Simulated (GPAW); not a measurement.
The system is TaN.

```
CELL_PARAMETERS angstrom
0.00000 2.17900 2.17900
2.17900 0.00000 2.17900
2.17900 2.17900 0.00000
ATOMIC_POSITIONS crystal
Ta 0.50000 0.50000 0.50000
N 0.00000 0.00000 0.00000
```

Base run:

```yaml
Program: GPAW 26.7.0
Functional: PBE
Potentials_or_basis: GPAW PAW data sets (gpaw-data 1.2.1)
Cutoff: 800 eV
Basis: pw
k_mesh: 7 × 7 × 7
Occupations: gaussian, width 0.05 eV
Spin: collinear spin, ferromagnetic start
Starting_moments: "[0.5, 0.0] μB"
```

Its results: pressure 14.3 GPa.

Q: The run is repeated on the same cell with these changes: moments at the start from [0.5, 0.0] to [3.0, 0.0]; fixed moment from none to 3 μB. What comes out?

A: Pressure 69.9 GPa; site moments Ta +1.66; N +0.31 μB.

Caveats: the pressure on the cell as given is tens of GPa (some runs); the total moment is fixed, so each spin has its own Fermi level (some runs).

Cost: of two timed runs behind this (PBE single point; inputs of 2 atoms), the shorter needed 18 s of wall time and the longer 20 s, on one thread of Intel Xeon Platinum 8488C (Sapphire Rapids). The hosts were shared with other jobs.
